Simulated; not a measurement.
TmSb, 2 atoms in the cell. The structure is cubic, space group Fm-3m (No. 225). The conventional cell has a = 6.105 Å, b = 6.105 Å, c = 6.105 Å, α = 90.00°, β = 90.00°, γ = 90.00°. Tm (site symmetry m-3m) is surrounded by 6 Sb at 3.05 Å. Around Sb (site symmetry m-3m) lie 6 Tm at 3.05 Å. 

| Quantity | Value |
| --- | --- |
| Program | unnamed code |
| Task | relaxation of cell and atoms |
| Functional | RPBE |
| Dispersion | D3(BJ) |
| Potentials or basis | built-in PAW |
| Cutoff | 420 eV (not typed: the program's choice for these potentials) |
| k mesh | 8 × 8 × 8 |
| Occupations | fermi-dirac, width 0.05 eV |
| Spin | collinear spin, ferromagnetic start |
| Starting moments | [2.0, 0.0] μB |

Potentials or basis: built-in PAW.

Launch:

```console
$ dft run input.yaml --threads 2 --pin off --max-ram 5632MiB --backend cpu --events-out ev --progress --plain --runs-dir out
```

Hardware: 2 threads of Arm Neoverse V1 (shared host).

Question: Estimate the wall time of this run.

Answer: Run time: 30 s on 2 threads of Arm Neoverse V1 (shared host), peak memory 0.41 GiB. Counts: scf iterations 92, plane waves 893, k points 29, bands 24, ion steps 8.
